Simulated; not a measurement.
Runs of the program on ZnNi. Symmetry: P4/mmm, No. 123, tetragonal system. Conventional cell: a = 2.754 Å, b = 2.754 Å, c = 3.214 Å, α = 90.00°, β = 90.00°, γ = 90.00°. Zn (site symmetry 4/mmm) is surrounded by 8 Ni at 2.52 Å and 4 Zn at 2.75 Å. Ni (site symmetry 4/mmm) is surrounded by 8 Zn at 2.52 Å and 4 Ni at 2.75 Å.

```csv
task,level,cell,k mesh,cutoff (eV),smearing,gap on the mesh (eV),pressure (GPa),moment (μB),relaxed volume (Å³/atom)
single point,LDA,as given,10 × 10 × 8,301,gaussian 0.02 eV,none,-14.9,0.00,-
single point,LDA,as given,10 × 10 × 8,301,gaussian 0.05 eV,none,-14.9,0.00,-
relaxation of cell and atoms,LDA,relaxed,7 × 7 × 6,-,fermi-dirac 0.05 eV,-,0.0,0.00,(a)
relaxation of cell and atoms,PBEsol,relaxed,7 × 7 × 6,-,fermi-dirac 0.05 eV,-,0.0,0.00,11.47
single point,LDA,as given,10 × 10 × 8,301,gaussian 0.1 eV,none,-14.9,0.00,-
```

Alike in all rows: potentials or basis all-electron LAPW, scalar-relativistic; spin collinear, ferromagnetic start; basis error allowed 0.001 eV/atom.

Question: Estimate the missing entries.

Answer: (a) 11.04.

Caveats: the k mesh is thin for a metal, which can move the energy by tens of meV per atom (some runs).

A k mesh can miss the band edges.

A gap of «none» marks a metal or a gap under the smearing width.

Not every run made on this cell is shown here.

Wall-clock times with 2 atoms in the input: LDA single point (3 runs), 14 to 15 s each on 2 threads of Intel Xeon 6975P-C (Granite Rapids); LDA cell relaxation, 60 s on 2 threads of Arm Neoverse V1; PBEsol cell relaxation, 60 s on 2 threads of Arm Neoverse V1. This isn't a like-for-like benchmark. The hosts were shared, so the times are rough. The program was a development build.
